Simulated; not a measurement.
# Stationary points along a deformation path in ZnPd

Theory: DFT PBEsol, scalar-relativistic, plane waves, PAW. Settings: plane waves to 420 eV, k-mesh 18×18×16 (Γ-centred), Gaussian smearing 0.15 eV. No spin polarisation. Energies are free energies at this smearing, counted from the undisturbed cell; pressure is positive in compression.

Reference structure (as given, not relaxed at this level; it stands at -4.1 GPa, and it needn't be the usual structure):

```xyz
2
Lattice="2.8991 0.0000 0.0000 0.0000 2.8991 0.0000 0.0000 0.0000 3.3460" Properties=species:S:1:pos:R:3 pbc="T T T"
Zn    1.4496    1.4496    1.6730
Pd    0.0000    0.0000    0.0000
```

At fixed volume and fractional coordinates, lengths along (0.000, 0.000, 1.000) are scaled against those across it; ρ is that ratio over its starting value. V = 14.062 Å³/atom. Δσ is the stress along the axis less the mean stress across it (compression positive).

```
    ρ  ΔE (meV/atom)  Δσ (GPa) space group
0.800           11.2      1.52       P4/mmm
0.850           13.2     -1.04       P4/mmm
0.920            9.6      2.23       P4/mmm
0.960            3.8      2.14       P4/mmm
1.000            0.0      0.82       P4/mmm
1.050            1.4     -1.96       P4/mmm
1.100           10.8     -5.10       P4/mmm
1.200           55.5    -12.47       P4/mmm
1.300          132.0    -20.37       P4/mmm
```

How does the stress give the slope of the energy, and where is the energy stationary?

Along the path d ln(length) is 2/3 d ln ρ on the axis and −1/3 d ln ρ across it, so dE/d ln ρ = −(2/3) V Δσ: the energy falls with ρ where Δσ is positive. Δσ vanishes or changes sign between ρ = 0.800 and 0.850, a minimum (near 0.83 by linear interpolation); between ρ = 0.850 and 0.920, a maximum (near 0.87 by linear interpolation); between ρ = 1.000 and 1.050, a minimum (near 1.01 by linear interpolation). Pairs of stationary points between two samples would go unseen, and could change a minimum read from distant neighbours into a maximum.

Integrate that slope from ρ = 1 to 1.200 by the trapezoid rule.

With V/N in Å³ and 1 eV/Å³ = 160.2 GPa the slopes at ρ = 1.000, 1.050, 1.100, 1.200 are -48, 115, 298, 730 meV/atom per unit of ln ρ. The steps add 1.6 + 9.6 + 44.7 = 56.0 meV/atom, against 55.5 from the energies; the trapezoid rule misses the curvature of the slope within each step.

In a metal these slopes depend on the k mesh and the smearing.

Timing: 8 of the runs behind this (PBEsol single point; inputs of 2 atoms) needed 7.8 to 8.8 s of wall time each (median 8.4 s), on one thread (processor not recorded). The program was a development build.
